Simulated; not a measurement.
La under changes of volume

One of the cells (38.320 Å³/atom); the others are scaled copies at fixed shape and fractional positions:

```
La
1.0
    -2.12383    2.12383    2.12383
     2.12383   -2.12383    2.12383
     2.12383    2.12383   -2.12383
La
1
Direct
  0.00000 0.00000 0.00000
```

This isn't the form of La at room conditions, which is double hcp.

| Property | Result |
| --- | --- |
| Program | unnamed code |
| Functional | r2SCAN |
| Potentials or basis | all-electron LAPW, scalar-relativistic |
| Cutoff | 124 eV (chosen from the basis error) |
| Basis error allowed | 0.001 eV/atom |
| k mesh | 9 × 9 × 9 |
| Occupations | fermi-dirac, width 0.05 eV |
| Spin | no spin polarisation |

| volume (Å³/atom) | energy over the lowest point (meV/atom) | pressure (GPa) |
| --- | --- | --- |
| 36.020 | 7.45 | 1.4 |
| 36.787 | 2.37 | 0.8 |
| 37.553 | 0.00 | 0.3 |
| 38.320 | ? | ? |
| 39.086 | 2.49 | -0.7 |
| 39.852 | 6.96 | -1.1 |
| 40.619 | 13.34 | -1.5 |

Q: What does the run at 38.320 Å³/atom give?

A: Energy over the lowest point 0.11 meV/atom; pressure -0.2 GPa.

Worked out: A Birch-Murnaghan fit of order 3 (a polynomial in V^(-2/3)) to the other rows has its minimum at 37.90 Å³/atom with B0 = V·E''(V) = 25 GPa and B' = 3.3. It gives 0.11 meV/atom at 38.320 Å³/atom, against the run's 0.11, and -dE/dV = -0.3 GPa, against -0.2.

Energies are extrapolated to zero smearing.

Time and hardware: 7 timed runs behind this (r2SCAN single point) took 2.2 to 2.4 s of wall time each (median 2.3 s), on 2 threads of Intel Xeon Platinum 8488C (Sapphire Rapids). Launch command: `dft run input.yaml --threads 2 --pin off --max-ram 6144MiB --backend cpu --events-out ev --progress --plain --runs-dir out`. The hosts were shared with other jobs. The program was a development build.
